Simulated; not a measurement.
Does relaxation matter for the field gradients of LiCaAlF6?

Start: a structure deposited in the COD, taken as it stands.

Space group P-31c (No. 163); a = 4.9960, c = 9.6360 Å, γ = 120.00°.

| site | Wyckoff | site symmetry | x | y | z |
| --- | --- | --- | --- | --- | --- |
| Li | 2c | 3.2 | 0.3333 | 0.6667 | 0.2500 |
| Ca | 2b | -3.. | 0.0000 | 0.0000 | 0.0000 |
| Al | 2d | 3.2 | 0.6667 | 0.3333 | 0.2500 |
| F | 12i | 1 | 0.3755 | 0.0319 | 0.1438 |

One atom of each set is listed.

Computed with an electronic-structure code: DFT, PBE, plane waves and PAW, scalar-relativistic, 420 eV cutoff, Γ-centred 5×5×2 k-points, Fermi–Dirac smearing 0.02 eV.

The largest force at the start is 0.42 eV/Å. Relaxing the ions at fixed cell moves them by 0.029 Å at most (atom 16, F) and 0.023 Å rms.

```tsv
site	moved (Å)	first shell before	first shell after	V_zz before (10²¹ V/m²)	η before
Ca	0.000	6 F at 2.27 Å	6 F at 2.27 Å	-1.20	0.00
Al	0.000	6 F at 1.80 Å	6 F at 1.82 Å	0.11	0.00
F	0.029	1 Al at 1.80 Å, 1 Li at 2.01 Å, 1 Ca at 2.27 Å	1 Al at 1.82 Å, 1 Li at 2.00 Å, 1 Ca at 2.27 Å	6.10	0.51
```

Question: What are V_zz and η after the relaxation?

Answer: 

```tsv
site	V_zz after	η after	change of V_zz
Ca	-0.97	0.00	+0.23
Al	0.075	0.00	-0.04
F	6.31	0.47	+0.21
```

The largest change of V_zz is on Ca, from -1.20 to -0.97. In per cent, |V_zz| changes by -19 on Ca, +3 on F (all sites that start above 0.5). Sites with |V_zz| of 0.02 or less aren't listed.

Before: At this cell the principal stresses reach 5 GPa in size with PBE, which can matter for small gradients.

Time and hardware: of two timed runs behind this (inputs of 18 atoms), the shorter took 14 s of wall time and the longer 28 s, on one thread of Arm Neoverse V2. Launch command: `dft run input.yaml --threads 1 --pin off --max-ram 2560MiB --backend cpu --events-out ev --progress --plain --runs-dir out`. The hosts were shared with other jobs. The program was a development build.
